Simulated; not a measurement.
# SrB6: the effect of strain

The system is SrB6.

```xyz
7
Lattice="4.1900 0.0000 0.0000 0.0000 4.1900 0.0000 0.0000 0.0000 4.0224" Properties=species:S:1:pos:R:3 pbc="T T T"
Sr    0.0000    0.0000    0.0000
B     2.0950    3.3227    2.0112
B     2.0950    0.8673    2.0112
B     3.3227    2.0950    2.0112
B     0.8673    2.0950    2.0112
B     2.0950    2.0950    3.1898
B     2.0950    2.0950    0.8326
```

Alike in all runs:

- Program: an electronic-structure code
- Task: relaxation of the atoms
- Functional: PBEsol
- Potentials or basis: built-in PAW
- Cutoff: 420 eV (not typed: the program's choice for these potentials)
- k mesh: 5 × 5 × 5
- Occupations: fermi-dirac, width 0.05 eV
- Spin: no spin polarisation
- Kind of strain: uniaxial

Each run relaxes the cell or the atoms first.

Question: One run gave: pressure -0.5 GPa. Which strain did it use?
A. -0.04
B. 0.01
C. 0.02
D. -0.01
E. 0

Answer: D.

| strain | k mesh | pressure (GPa) |
| --- | --- | --- |
| -0.04 | 5 × 5 × 6 | 4.6 |
| -0.02 | 5 × 5 × 6 | 1.1 |
| -0.01 | 5 × 5 × 6 | -0.5 |
| 0 | 5 × 5 × 5 | -2.0 |
| 0.01 | 5 × 5 × 5 | -3.3 |
| 0.02 | 5 × 5 × 5 | -4.6 |
| 0.04 | 5 × 5 × 5 | -6.9 |

Caveats: the PAW data sets come from PBE, with cores solved anew for the run's functional, which leaves a small shift of forces and pressure; the thresholds are loose for stress.

Timing: 7 timed runs behind this (PBEsol relaxation; inputs of 7 atoms) took 2 to 4.6 s of wall time each (median 2.6 s), on 4 threads of Arm Neoverse V2. Launch command: `dft run input.yaml --threads 4 --pin off --max-ram 11264MiB --backend cpu --events-out ev --progress --plain --runs-dir out`. The hosts were shared with other jobs. The program was a development build.
